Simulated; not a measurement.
Course of a relaxation: Ti2O

The guess for Ti2O was made by a generator: random cell by space group and Wyckoff sites (I4/mmm, No. 139). Its size is a rough estimate.

```cif
data_structure
_symmetry_space_group_name_H-M 'P 1'
_symmetry_Int_Tables_number 1
_cell_length_a 3.7588
_cell_length_b 3.7588
_cell_length_c 3.7588
_cell_angle_alpha 111.934
_cell_angle_beta 111.934
_cell_angle_gamma 104.650
_cell_volume 40.67
loop_
_atom_site_label
_atom_site_type_symbol
_atom_site_fract_x
_atom_site_fract_y
_atom_site_fract_z
_atom_site_occupancy
Ti1 Ti 0.75000 0.25000 0.50000 1
Ti2 Ti 0.25000 0.75000 0.50000 1
O1 O 0.50000 0.50000 0.00000 1
```

Theory: DFT PBE, scalar-relativistic, plane waves, PAW. Cutoff 420 eV, Gaussian smearing, Γ-centred meshes. Cell and atoms relax first on a coarse mesh and then on a finer one. In between, the cell is made exact in the group found at 0.06 Å. In metals the finer mesh still leaves noise of several meV/atom or more. The steps can't lower the symmetry of their start. Collinear spin, starting moments Ti 1.0 (×2) μB; they died out on the coarse mesh, so the last step has no spin.

Steps on the 6×6×6 mesh (3 atoms, 9 steps). The free energy counts from the last step; the plane-wave basis is renewed at times, which shifts energy and pressure.

```csv
step,ΔF (meV/atom),V (Å³/atom),P (GPa)
1,425.9,13.56,-6.57
2,228.0,12.64,-1.99
3,72.6,12.40,-2.01
4,8.6,11.79,3.33
5,6.8,12.06,-0.26
6,6.7,12.04,0.02
7,0.6,12.04,0.70
8,0.2,12.08,0.08
9,0.0,12.08,0.10
```

The relaxed structure, after a last relaxation on the converged mesh:

```cif
data_structure
_symmetry_space_group_name_H-M 'Fm-3m'
_symmetry_Int_Tables_number 225
_cell_length_a 5.2566
_cell_length_b 5.2566
_cell_length_c 5.2566
_cell_angle_alpha 90.000
_cell_angle_beta 90.000
_cell_angle_gamma 90.000
_cell_volume 145.25
loop_
_atom_site_label
_atom_site_type_symbol
_atom_site_symmetry_multiplicity
_atom_site_Wyckoff_symbol
_atom_site_fract_x
_atom_site_fract_y
_atom_site_fract_z
_atom_site_occupancy
Ti1 Ti 8 c 0.25000 0.75000 0.75000 1
O1 O 4 b 0.50000 0.00000 0.00000 1
```

The symmetry goes from I4/mmm (No. 139) to Fm-3m (No. 225). The end has the anti-fluorite type. The volume per atom shrinks by 10.7 %, from 13.6 to 12.1 Å³. The shortest distance goes from 2.30 Å (Ti–Ti) to 2.28 Å (Ti–O). The energy falls by about 0.43 eV/atom (the start's value is from the coarse mesh). The end is written in a standard setting, so origin, axes and order of atoms can differ from the start's. Ti is surrounded by 4 O at 2.28 Å and 6 Ti at 2.63 Å; O has 8 Ti at 2.28 Å.

```json
{
 "Volume per atom": "12.10 Å³",
 "Density": "5.11 g/cm³",
 "Energy over the elements": "−0.93 eV/atom",
 "Gap on the 16×16×16 mesh of the 3-atom cell": "0 eV (a metal)"
}
```

Formation energies are uncorrected and refer to the elements' standard structures at the same level (O₂ as a molecule).

The last run used Gaussian smearing of 0.10 eV. Symmetry constrained the relaxation, so the result can be a saddle point. In all, the 3 runs took 72 s on 1 thread of AMD EPYC 7R43 64-Core Processor (Zen 3), with other jobs on the host. Another cell of Ti2O relaxed alike, in P-3m1 (a cell as deposited in COD), lies 0.87 eV/atom lower, so this cell isn't the stable form at this level.
